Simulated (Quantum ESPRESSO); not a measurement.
The system is WO3.

```
W O
1.0
     3.80620    0.00000    0.00000
     0.00000    3.80620    0.00000
     0.00000    0.00000    3.80620
W O
1 3
Direct
  0.00000 0.00000 0.00000
  0.50000 0.00000 0.00000
  0.00000 0.50000 0.00000
  0.00000 0.00000 0.50000
```

The cell comes from a database or a generator and needn't be the stable form of this composition.

Base run:

* Program: Quantum ESPRESSO 7.5
* Functional: PBE
* Potentials or basis: PseudoDojo 0.4 FR PBE standard
* Cutoff: 1143 eV
* Density cutoff: 4572 eV
* k mesh: 7 × 7 × 7
* Occupations: fermi-dirac, width 0.05 eV
* Spin: no spin polarisation

Its results: band gap on the k mesh 0.76 eV, indirect (least direct gap 1.75 eV); pressure 2.6 GPa.

The run is repeated on the same cell with these changes: spin from no spin polarisation to spin-orbit coupling, no magnetisation. What comes out?

Band gap on the k mesh 0.55 eV, indirect (least direct gap 1.47 eV); pressure 3.1 GPa.

Spin-orbit coupling splits the band edges, which narrows the gap.

Caveats: fully relativistic files were averaged, which shifts levels by up to tenths of an eV against scalar-relativistic files (some runs); spin-orbit coupling is left out, which moves the levels of the heavy elements (some runs).

A k mesh can miss the band edges.

Wall-clock times with 4 atoms in the input: PBE band structure, 2.2 min; PBE band structure with spin-orbit coupling, 12 min. They ran on one thread of Arm Neoverse V1. Each time covers all that its run computed. The hosts were shared with other jobs.
